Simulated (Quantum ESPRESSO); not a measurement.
A calculation with Quantum ESPRESSO 7.5 of BiO (ASE script, structure from a POSCAR):

The input run.py:

```python
import numpy as np
from ase.calculators.espresso import Espresso, EspressoProfile
from ase.io import read

atoms = read('POSCAR')

input_data = {
    'control': {'calculation': 'scf', 'prefix': 'pwscf', 'outdir': './tmp', 'tprnfor': True, 'tstress': True, 'disk_io': 'nowf'},
    'system': {'ecutwfc': 55.0, 'ecutrho': 440.0, 'nbnd': 17, 'occupations': 'smearing', 'smearing': 'fd', 'degauss': 0.00367493},
    'electrons': {'conv_thr': 4e-10, 'electron_maxstep': 120, 'mixing_beta': 0.5},
}
pseudopotentials = {'Bi': 'Bi_pbe_v1.uspp.F.UPF', 'O': 'O.pbe-n-kjpaw_psl.0.1.UPF'}
profile = EspressoProfile(command='pw.x', pseudo_dir='pseudo')
dft = Espresso(profile=profile, input_data=input_data, pseudopotentials=pseudopotentials, kpts=(8, 8, 8), koffset=(0, 0, 0))
atoms.calc = dft

print(f'energy {atoms.get_potential_energy():.8f} eV')
print('forces (eV/A)')
print(np.round(atoms.get_forces(), 6))
print('stress (eV/A^3, Voigt)')
print(np.round(atoms.get_stress(), 8))
print(f'Fermi level {dft.get_fermi_level():.4f} eV')
```

Contents of POSCAR:

```
BiO
1.0
    1.9998985427      1.1546419620      3.1223286876
   -1.9998985427      1.1546419620      3.1223286876
    0.0000000000     -2.3092839240      3.1223286876
Bi O
1 1
Direct
    0.0072720000      0.0072720000      0.0072720000
    0.2677280000      0.2677280000      0.2677280000
```

Potentials or basis: SSSP 1.3 efficiency PBE.

The run is started by

```bash
$ OMP_NUM_THREADS=1 python run.py
```

The cell comes from a database or a generator and needn't be the stable form of this composition.

Task: Write the same calculation in another form: native input, structure typed inline.

Result: As run:

pw.in

```
&CONTROL
  calculation = 'scf'
  prefix = 'pwscf'
  outdir = './tmp'
  pseudo_dir = './pseudo'
  tprnfor = .true.
  tstress = .true.
  disk_io = 'low'
/
&SYSTEM
  ibrav = 0
  celldm(1) = 8
  nat = 2
  ntyp = 2
  ecutwfc = 55
  ecutrho = 440
  nbnd = 17
  occupations = 'smearing'
  smearing = 'fd'
  degauss = 0.00367493
/
&ELECTRONS
  conv_thr = 4d-10
  electron_maxstep = 120
  mixing_beta = 0.5
/
ATOMIC_SPECIES
Bi   208.9804 Bi_pbe_v1.uspp.F.UPF
O     15.9990 O.pbe-n-kjpaw_psl.0.1.UPF
CELL_PARAMETERS alat
  0.4724075653426   0.2727446350226   0.7375432613283
 -0.4724075653426   0.2727446350226   0.7375432613283
  0.0000000000000  -0.5454892700451   0.7375432613283
ATOMIC_POSITIONS crystal
Bi     0.0072720000    0.0072720000    0.0072720000
O      0.2677280000    0.2677280000    0.2677280000
K_POINTS automatic
8 8 8 0 0 0
```

pp_density.in

```
&INPUTPP
  prefix = 'pwscf'
  outdir = './tmp'
  filplot = 'density.dat'
  plot_num = 0
/
&PLOT
  nfile = 1
  filepp(1) = 'density.dat'
  iflag = 3
  output_format = 6
  fileout = 'density.cube'
/
```

Contents of pp_potential.in:

```
&INPUTPP
  prefix = 'pwscf'
  outdir = './tmp'
  filplot = 'potential.dat'
  plot_num = 11
/
&PLOT
  nfile = 1
  filepp(1) = 'potential.dat'
  iflag = 3
  output_format = 6
  fileout = 'potential.cube'
/
```

Potentials or basis: SSSP 1.3 efficiency PBE.

Launch:

```console
$ OMP_NUM_THREADS=1 pw.x -in pw.in > pw.out
$ OMP_NUM_THREADS=1 pp.x -in pp_density.in > pp_density.out
$ OMP_NUM_THREADS=1 pp.x -in pp_potential.in > pp_potential.out
```

Both were run:

|  | ASE script, structure from a POSCAR | native input, structure typed inline |
| --- | --- | --- |
| Pressure | 0.2 GPa | 0.2 GPa |
| Largest force | 0.015 eV/Å | 0.015 eV/Å |
| Band gap on the k mesh | none (metal or under the smearing width) | none (metal or under the smearing width) |

Keys that steer only the numerical path or the files written may differ.

Caveat: spin-orbit coupling is left out, which moves the levels of the heavy elements; an odd number of electrons without spin polarisation forces a metal; a magnetic or distorted state may lie lower.

Cost: of two timed runs behind this (PBE single point; inputs of 2 atoms), the shorter took 44 s of wall time and the longer 45 s, on one thread of Arm Neoverse V2. The hosts were shared with other jobs.
